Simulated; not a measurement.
## Find the missing element

Cell vectors (Å):

```
0.0000 2.6588 2.6588
2.6588 0.0000 2.6588
2.6588 2.6588 0.0000
```

| atom | a | b | c |
| --- | --- | --- | --- |
| K | 0.0000 | 0.0000 | 0.0000 |
| X | 0.5000 | 0.5000 | 0.5000 |

Computed with r²SCAN, all-electron LAPW, scalar-relativistic. k mesh 8×8×8, strains of ±0.003, fixed occupations.

Elastic constants of a crystal by Kohn-Sham DFT: slopes of the stress over finite engineering strains of the given cell, Voigt indices, Cartesian axes as in the cell vectors.

| index | elastic (GPa) |
| --- | --- |
| 11 | 77.3 |
| 12 | 14.3 |
| 44 | 12.4 |

**Question.** All X atoms are one element. Which one was computed?

**Answer.** F; the crystal is KF (Fm-3m).

The r2SCAN elastic-constant run behind this (2 atoms in its input) took 33 s of wall time on one thread of Intel Xeon Platinum 8488C (Sapphire Rapids), with a peak memory of 0.45 GiB. The host was shared, and the program was a development build.
